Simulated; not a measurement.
**Ca5P3O12F: ¹⁷O NMR of the central transition**

Cell: a Materials Project structure (computed, not necessarily an observed phase).

```cif
data_Ca5P3O12F
_symmetry_space_group_name_H-M 'P6_3'
_symmetry_Int_Tables_number 173
_cell_length_a 9.4753
_cell_length_b 9.4753
_cell_length_c 6.9396
_cell_angle_alpha 90.000
_cell_angle_beta 90.000
_cell_angle_gamma 120.000
loop_
_atom_site_label
_atom_site_type_symbol
_atom_site_symmetry_multiplicity
_atom_site_Wyckoff_symbol
_atom_site_fract_x
_atom_site_fract_y
_atom_site_fract_z
Ca1 Ca 2 b 0.3333 0.6667 0.0001
Ca3 Ca 2 b 0.6667 0.3333 0.9998
Ca5 Ca 6 c 0.2433 0.2475 0.2504
P P 6 c 0.3978 0.0284 0.2502
O17 O 6 c 0.3267 0.8414 0.2500
O23 O 6 c 0.3401 0.0833 0.0703
O29 O 6 c 0.6593 0.9165 0.9302
O35 O 6 c 0.5878 0.1211 0.2499
F F 2 a 0.0000 0.0000 0.2671
```

One atom of each set is listed.

Level of theory: DFT, PBE, plane waves and PAW, scalar-relativistic, 420 eV cutoff, Γ-centred 3×3×3 k-points, Fermi–Dirac smearing 0.02 eV.

¹⁷O has I = 5/2 and Q = -25.58 mb (Pyykkö 2018); at 28.2 T its Larmor frequency is ν₀ = 162.8 MHz. Only the quadrupole interaction is simulated: positions count from each site's isotropic chemical shift, and J coupling is left out, as are shift anisotropy and dipolar coupling, which fast spinning averages.

Problem. Simulate the second-order pattern (fast magic-angle spinning, Gaussian broadening 0.1 kHz) of site O35 (1 P at 1.56 Å; also 3 Ca at 2.39–2.47 Å).

Solution. The calculation gives C_Q = -4.85 MHz and η = 0.10, so ν_Q = 0.727 MHz and the centre of gravity lies at -5.33 ppm (-0.868 kHz).

(offset (kHz), height): (-2.258, 0), (-2.190, 2), (-2.121, 5), (-2.052, 7), (-1.984, 7), (-1.915, 7), (-1.847, 7), (-1.778, 7), (-1.709, 8), (-1.641, 8), (-1.572, 8), (-1.504, 10), (-1.435, 27), (-1.366, 65), (-1.298, 87), (-1.229, 72), (-1.160, 58), (-1.092, 52), (-1.023, 49), (-0.955, 48), (-0.886, 47), (-0.817, 48), (-0.749, 49), (-0.680, 51), (-0.612, 55), (-0.543, 62), (-0.474, 75), (-0.406, 100), (-0.337, 98), (-0.268, 56), (-0.200, 12), (-0.131, 0)

At O35 V_zz points along its bond to P (within 4°).

Time and hardware: the run behind this (42 atoms in its input) took 2.6 min of wall time on one thread of Arm Neoverse V1. The command was `dft run input.yaml --threads 1 --pin off --max-ram 2560MiB --backend cpu --events-out ev --progress --plain --runs-dir out`. The host was shared, so the time is rough. The program was a development build.
